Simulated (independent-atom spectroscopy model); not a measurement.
**LiV₂O₄: electron-excited X-ray lines**

Material: LiV₂O₄, density 4.098 g/cm³ (from a cell in the Crystallography Open Database). Simulated for a thin foil from relativistic binary-encounter-Bethe cross sections with tabulated yields, Coster-Kronig feeding and branching; no absorption or detector response. Only a fixed set of main lines is modelled (Kα, Kβ; from Sc Lℓ, Lη, Lα, Lβ1-4,6,15, Lγ1-3; from Gd Mα and Mβ, which are rough), and Siegbahn partners within 80 eV are merged at their weighted mean. Lines under 0.5 % are left out.

Conditions: 80 keV beam, spectrum up to 40 keV.

| energy (keV) | assignment | relative intensity |
| --- | --- | --- |
| 0.446 | V Lℓ | 9.5 |
| 0.454 | V Lη | 3.2 |
| 0.511 | V Lα1,2 | 38.0 |
| 0.518 | V Lβ1 | 13.3 |
| 0.525 | O Kα1,2 | 100.0 |
| 0.590 | V Lβ3,4 | 3.3 |
| 4.950 | V Kα1,2 | 87.3 |
| 5.427 | V Kβ1,3 | 11.5 |

Problem. How do the shares of the listed intensity compare with the atomic fractions?

Solution. V: 62.4 % of the intensity, 28.6 % of the atoms; O: 37.6 % of the intensity, 57.1 % of the atoms. Ionisation cross sections and fluorescence yields differ from line to line. No peak is listed for Li (not excited, outside the range or under the cut).
